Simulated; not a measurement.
# Molecular dynamics of LiAlO$_{2}$

The input (input.yaml):

```yaml
crystal:
  lattice:
    - [5.262027, 0.0, 0.0]
    - [0.0, 5.262027, 0.0]
    - [0.0, 0.0, 6.3954]
  atoms:
    - { symbol: Li, position: [0.8136, 0.8136, 0.0] }
    - { symbol: Li, position: [0.6864, 0.3136, 0.25] }
    - { symbol: Li, position: [0.1864, 0.1864, 0.5] }
    - { symbol: Li, position: [0.3136, 0.6864, 0.75] }
    - { symbol: Al, position: [0.1739, 0.1739, 0.0] }
    - { symbol: Al, position: [0.3261, 0.6739, 0.25] }
    - { symbol: Al, position: [0.8261, 0.8261, 0.5] }
    - { symbol: Al, position: [0.6739, 0.3261, 0.75] }
    - { symbol: O, position: [0.3369, 0.2903, 0.7726] }
    - { symbol: O, position: [0.2097, 0.8369, 0.0226] }
    - { symbol: O, position: [0.6631, 0.7097, 0.2726] }
    - { symbol: O, position: [0.7903, 0.1631, 0.5226] }
    - { symbol: O, position: [0.8369, 0.2097, 0.9774] }
    - { symbol: O, position: [0.7097, 0.6631, 0.7274] }
    - { symbol: O, position: [0.1631, 0.7903, 0.4774] }
    - { symbol: O, position: [0.2903, 0.3369, 0.2274] }
basis:
  ecutwfc: 420.0
kpoints:
  mp_grid: { grid: [2, 2, 2] }
hamiltonian:
  xc: pbe
scf:
  occupations: { method: fermi_dirac, width: 0.05 }
  lower_state_search: "off"
md:
  timestep: 1.5
  n_steps: 160
  ensemble: nvt_nose_hoover
  temperature: 1500.0
  initial_velocities: maxwell_boltzmann
  seed: 218572
  nose_hoover: { tau: 100.0, chain_length: 3 }
```

Command:

```bash
$ dft run input.yaml --threads 1 --pin off --max-ram 3072MiB --backend cpu --events-out ev --progress --plain --runs-dir out
```

It starts from an unrelaxed structure (largest force component 0.27 eV/Å).

Output, in part (step lines):

```
md step     0: t =     0.00 fs  T =  1500.0 K  F+E_penalty+E_count = -7531.94139920 eV  E_kin = 2.908350 eV  conserved = -7529.03304922 eV  (7 SCF iters)
md step     1: t =     1.50 fs  T =  1475.2 K  F+E_penalty+E_count = -7531.89342006 eV  E_kin = 2.860271 eV  conserved = -7529.03315176 eV  (8 SCF iters)
md step     2: t =     3.00 fs  T =  1394.3 K  F+E_penalty+E_count = -7531.73597680 eV  E_kin = 2.703389 eV  conserved = -7529.03261965 eV  (8 SCF iters)
md step     3: t =     4.50 fs  T =  1263.1 K  F+E_penalty+E_count = -7531.48020357 eV  E_kin = 2.448972 eV  conserved = -7529.03137542 eV  (8 SCF iters)
md step     4: t =     6.00 fs  T =  1093.6 K  F+E_penalty+E_count = -7531.14934763 eV  E_kin = 2.120471 eV  conserved = -7529.02928249 eV  (8 SCF iters)
md step     5: t =     7.50 fs  T =   905.0 K  F+E_penalty+E_count = -7530.78019954 eV  E_kin = 1.754761 eV  conserved = -7529.02630153 eV  (6 SCF iters)
md step     6: t =     9.00 fs  T =   722.7 K  F+E_penalty+E_count = -7530.42251156 eV  E_kin = 1.401197 eV  conserved = -7529.02282792 eV  (5 SCF iters)
md step     7: t =    10.50 fs  T =   574.7 K  F+E_penalty+E_count = -7530.13186980 eV  E_kin = 1.114289 eV  conserved = -7529.01990318 eV  (4 SCF iters)
[... lines left out ...]
md step   159: t =   238.50 fs  T =  1258.7 K  F+E_penalty+E_count = -7529.52296607 eV  E_kin = 2.440438 eV  conserved = -7529.02234513 eV  (3 SCF iters)
md step   160: t =   240.00 fs  T =  1276.9 K  F+E_penalty+E_count = -7529.53898807 eV  E_kin = 2.475854 eV  conserved = -7529.02117858 eV  (7 SCF iters)
```

The steps, from the saved trajectory:

```
time (fs)  T (K)  potential energy less start (eV)  conserved less start (meV/atom)
      0.0   1500                             0.000                             0.00
      7.5    905                             1.161                             0.42
     15.0    492                             1.972                             0.66
     22.5    851                             1.285                             0.27
     30.0    764                             1.483                             0.39
     37.5    531                             1.967                             0.64
     45.0    724                             1.626                             0.36
     52.5    714                             1.699                             0.42
     60.0    587                             2.000                             0.58
     67.5    728                             1.788                             0.50
     75.0    892                             1.554                             0.41
     82.5    895                             1.644                             0.50
     90.0    836                             1.850                             0.56
     97.5    993                             1.632                             0.48
    105.0   1112                             1.504                             0.46
    112.5    914                             1.974                             0.59
    120.0    733                             2.389                             0.70
    127.5    906                             2.107                             0.58
    135.0   1186                             1.636                             0.48
    142.5   1006                             2.055                             0.52
    150.0    746                             2.612                             0.83
    157.5   1013                             2.141                             0.51
    165.0   1060                             2.117                             0.73
    172.5   1191                             1.926                             0.60
    180.0   1201                             1.980                             0.71
    187.5   1266                             1.924                             0.64
    195.0   1210                             2.103                             0.54
    202.5   1051                             2.478                             0.85
    210.0   1208                             2.238                             0.47
    217.5   1053                             2.613                             0.74
    225.0   1015                             2.754                             0.72
    232.5   1073                             2.713                             0.80
    240.0   1277                             2.402                             0.74
```

All steps were run. The conserved energy stayed within 0.95 meV per atom of its start (net change 0.74 meV per atom), so the integration is sound. The mean temperature of the second half is 28 % below the set value. A run of 0.24 ps of so small a system gives no equilibrium averages. Limits of this set-up: coarse k mesh.

Mean squared displacements from the first frame to the last, about the centre of mass: Li 0.17 Å², Al 0.04 Å², O 0.04 Å².

Last frame:

```xyz
16
Lattice="5.2620 0.0000 0.0000 0.0000 5.2620 0.0000 0.0000 0.0000 6.3954" Properties=species:S:1:pos:R:3
Li 3.841 3.848 0.108
Li 3.706 1.492 1.487
Li 0.912 1.374 3.118
Li 1.893 3.709 4.680
Al 1.074 0.986 -0.002
Al 1.706 3.741 1.580
Al 4.417 4.177 3.361
Al 3.547 1.612 4.817
O 1.667 1.477 4.812
O 1.255 4.482 -0.088
O 3.366 3.744 1.944
O 4.112 0.681 3.396
O 4.409 1.319 6.277
O 3.711 3.491 4.741
O 0.807 4.048 2.927
O 1.423 1.862 1.385
```

Run time: 6.3 min on 1 thread of Arm Neoverse V2, on a shared host, peak memory 0.49 GiB.
